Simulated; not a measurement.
## SiO2 with La replacing Si: gradients before and after relaxing the atoms

Start: a supercell of SiO2 (space group P2_13) built from a structure deposited in the COD, with all atoms left at the host's positions.

Space group R3:H (No. 146); a = 10.1258, c = 24.8030 Å, γ = 120.00°.

```
site  Wyckoff  site symmetry       x       y       z
 Si1       3a             3.  0.0000  0.0000  0.8725
 Si2       3a             3.  0.0000  0.0000  0.3725
 Si3       9b              1  0.6633  0.8367  0.7092
 Si4       9b              1  0.3300  0.1700  0.5425
  La       3a             3.  0.0000  0.0000  0.5040
Si10       3a             3.  0.0000  0.0000  0.0040
Si11       9b              1  0.5053  0.9947  0.4987
Si12       9b              1  0.1720  0.3280  0.3320
 O17       3a             3.  0.0000  0.0000  0.9375
 O18       3a             3.  0.0000  0.0000  0.4375
 O19       9b              1  0.7500  0.7500  0.6875
 O20       9b              1  0.4167  0.0833  0.5208
 O25       9b              1  0.1993  0.8007  0.7697
 O26       9b              1  0.8660  0.1340  0.6030
 O27       9b              1  0.2593  0.2407  0.7097
 O28       9b              1  0.9260  0.5740  0.5430
 O29       9b              1  0.5140  0.8060  0.6770
 O30       9b              1  0.1807  0.1393  0.5103
 O31       9b              1  0.0273  0.1527  0.8437
 O32       9b              1  0.0273  0.1527  0.3437
```

One atom of each set is listed; the run and its k-mesh use a cell of 48 atoms with edges of 10.13, 10.13, 10.13 Å.

All values are calculated (DFT, PBE, plane waves and PAW, scalar-relativistic, 420 eV cutoff, Γ-centred 2×2×2 k-points, Fermi–Dirac smearing 0.01 eV, cell charge -1), not measured.

The largest force at the start is 26 eV/Å. Relaxing the ions at fixed cell moves them by 0.923 Å at most (atom 38, O) and 0.442 Å rms.

| site | moved (Å) | first shell before | first shell after | V_zz before (10²¹ V/m²) | η before |
| --- | --- | --- | --- | --- | --- |
| Si1 | 0.148 | 4 O at 1.60–1.61 Å | 4 O at 1.61–1.62 Å | -1.74 | 0.00 |
| Si2 | 0.432 | 4 O at 1.60–1.61 Å | 4 O at 1.57–1.64 Å | -3.32 | 0.00 |
| Si3 | 0.268 | 4 O at 1.60–1.61 Å | 4 O at 1.62–1.63 Å | -1.79 | 0.06 |
| Si4 | 0.553 | 4 O at 1.60–1.61 Å | 4 O at 1.58–1.65 Å | 1.45 | 0.67 |
| La | 0.033 | 4 O at 1.65–1.67 Å | 4 O at 2.16–2.29 Å | -3.86 | 0.00 |
| Si10 | 0.197 | 4 O at 1.65–1.67 Å | 4 O at 1.60–1.62 Å | 2.59 | 0.00 |
| Si11 | 0.587 | 4 O at 1.65–1.67 Å | 4 O at 1.62–1.64 Å | 2.49 | 0.11 |
| Si12 | 0.304 | 4 O at 1.65–1.67 Å | 4 O at 1.62–1.64 Å | 2.67 | 0.04 |
| O18 | 0.473 | 1 Si at 1.61 Å, 1 La at 1.65 Å, angle 180° | 1 Si at 1.57 Å, 1 La at 2.16 Å, angle 180° | 7.01 | 0.00 |
| O25 | 0.191 | 2 Si at 1.60–1.67 Å, angle 138° | 2 Si at 1.62–1.63 Å, angle 157° | 9.18 | 0.63 |
| O26 | 0.300 | 2 Si at 1.60–1.67 Å, angle 138° | 2 Si at 1.62–1.65 Å, angle 144° | 9.36 | 0.58 |
| O30 | 0.923 | 1 Si at 1.60 Å, 1 La at 1.67 Å, angle 138° | 1 Si at 1.58 Å, 1 La at 2.29 Å, angle 108° | 6.53 | 0.19 |
| O31 | 0.155 | 2 Si at 1.60–1.67 Å, angle 138° | 2 Si at 1.62 Å, angle 160° | 9.23 | 0.60 |

(1) How do the gradients change?

Answers

(1) 

```
site  V_zz after  η after  change of V_zz
 Si1        0.58     0.00           +2.32
 Si2       -2.69     0.00           +0.63
 Si3       -0.63     0.63               –
 Si4       -3.13     0.66               –
  La       13.81     0.00          +17.67
Si10       -0.20     0.00           -2.79
Si11       -1.06     0.92           -3.55
Si12        0.91     0.63               –
 O18        4.67     0.00           -2.34
 O25       10.29     0.05           +1.11
 O26        9.16     0.26           -0.20
 O30        4.21     0.25           -2.32
 O31       10.75     0.08           +1.52
```

The largest change of V_zz along a kept axis is on La, from -3.86 to 13.81. In per cent, |V_zz| changes by -19 on Si, -36 to +16 on O (all sites that start above 2, bar those whose gradient vanishes or changes sign or whose main axis turns by over 40°). Where |V_zz| stays above 0.1 and the axes keep their order, η moves most on O25, from 0.63 to 0.05. On Si11 V_xx and V_yy change places (or their axes turn by over 50°), so the two values of η hide a larger change. V_zz changes sign on La (same axis), Si10 (same axis), Si11 (axis turned by 27°), Si1 (same axis). On Si12, Si3, Si4 the largest principal value lies along another axis in the second run, so the two V_zz can't be compared directly. The table leaves out 7 of the 20 sites, with |V_zz| up to 10.80; their tensors move by 8.03 at most along any direction. The statements above cover all sites. The electronic state changes along with the positions (a gap opens), so the changes aren't those of geometry alone. The host's own positions weren't relaxed first, so part of the change far from the defect can be the host's relaxation.

The defect repeats with the cell of 48 atoms, so it feels its images: sites between two images don't show the values beside a lone defect, and zeros or small values of η there can come from the images' arrangement. O and Si carry a gradient in the pure host already, so the values there aren't the defect's effect alone. A uniform background compensates the cell's charge.
Before: The run isn't spin-polarised, and a state with spin may lie lower. Forces reach 3.2 eV/Å even beyond 5.5 Å from the defect, so the host's positions may themselves be off equilibrium. The defect cell has no gap above 0.1 eV on its mesh, so the values can hang on the smearing and the k-mesh. Without spin–orbit coupling (the program notes it for La) the gradients can shift by some per cent, and by up to a factor of two, as the program warns. The cell keeps the host's lattice, where the PBE pressure is 17 GPa (in a charged cell this depends on the convention for the mean potential). The neighbours have not yet relaxed around the defect (largest force 26 eV/Å), so the values at and beside it are those of a strained start, not of the defect in a real crystal.
After: The relaxation keeps the site symmetry 3 of the start, so the impurity can move only along its axis; a start off the site could end lower. Without spin–orbit coupling (the program notes it for La) the gradients can shift by some per cent, and by up to a factor of two, as the program warns.

Of two timed runs behind this (inputs of 48 atoms), the shorter took 2 min of wall time and the longer 9.7 min, on one thread of Arm Neoverse V2. Launch command: `dft run input.yaml --threads 1 --pin off --max-ram 3072MiB --backend cpu --events-out ev --progress --plain --runs-dir out`. The machines were shared with other jobs. The program was a development build.
